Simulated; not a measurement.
The system is NaYS2.

```
Y S Na
1.0
     1.98020    1.14327    6.62233
    -1.98020    1.14327    6.62233
     0.00000   -2.28654    6.62233
Y S Na
1 2 1
Direct
  0.50000 0.50000 0.50000
  0.75740 0.75740 0.75740
  0.24260 0.24260 0.24260
  0.00000 0.00000 0.00000
```

Base run:

| Item | Value |
| --- | --- |
| Program | unnamed code |
| Functional | PBE0 |
| Potentials or basis | built-in PAW |
| Cutoff | 420 eV (not typed: the program's choice for these potentials) |
| k mesh | 6 × 6 × 6 |
| Occupations | fermi-dirac, width 0.05 eV |
| Spin | no spin polarisation |

Its results: band gap on the k mesh 3.95 eV, indirect (least direct gap 4.88 eV); pressure 0.4 GPa; largest force 0.012 eV/Å.

The run is repeated on the same cell with these changes: functional from PBE0 to HSE06. What comes out?

Band gap on the k mesh 3.25 eV, indirect (least direct gap 4.16 eV); pressure 0.4 GPa; largest force 0.013 eV/Å.

Caveats: the PAW data sets come from PBE, with cores solved anew for the run's functional, which leaves a small shift of forces and pressure; the thresholds are loose for stress.

Wall time of the runs with 4 atoms in the input: HSE06 band structure, 2 min; PBE0 band structure, 2.5 min. They ran on one NVIDIA H100 GPU, with 2 threads of AMD EPYC 7R13 (Zen 3). Each time covers all that its run computed. The hosts were shared, and the program was a development build.
